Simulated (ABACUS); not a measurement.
**RbCl: equation of state with PBE**

Crystal: RbCl.

```
CELL_PARAMETERS angstrom
0.00000 3.27400 3.27400
3.27400 0.00000 3.27400
3.27400 3.27400 0.00000
ATOMIC_POSITIONS crystal
Rb 0.00000 0.00000 0.00000
Cl 0.50000 0.50000 0.50000
```

```json
{
 "Program": "ABACUS 3.10.1",
 "Task": "equation of state",
 "Functional": "PBE",
 "Potentials or basis": "PseudoDojo NC SR 0.4.1 PBE standard",
 "Cutoff": "789 eV",
 "Density cutoff": "3157 eV",
 "Basis": "plane waves",
 "k mesh": "7 × 7 × 7",
 "Occupations": "fermi-dirac, width 0.05 eV",
 "Spin": "no spin polarisation",
 "Radial cutoff of the potentials (pseudo_rcut)": "10 bohr",
 "SCF threshold on the density": "1e-08",
 "Max SCF steps": "100",
 "Eigensolver": "dav",
 "Mixing": "broyden",
 "Mixing share": "0.7",
 "Symmetry key": "1",
 "Bands": "12"
}
```

```yaml
Equilibrium_volume: "37.58 Å³/atom (rough: see the caveat)"
Bulk_modulus: 14.2 GPa (rough)
```

Energy against volume, from the lowest point:
```csv
volume (Å³/atom),energy (meV/atom)
32.989,31.99
33.690,21.96
34.392,14.09
35.094,8.15
35.796,3.95
36.498,1.29
37.200,0.00
```

All runs of the series together: 50 s on 4 threads of Intel(R) Xeon(R) Platinum 8259CL CPU @ 2.50GHz (Skylake/Cascade Lake), on a shared host.

Caveat: the minimum lies near or beyond the end of the volumes run.
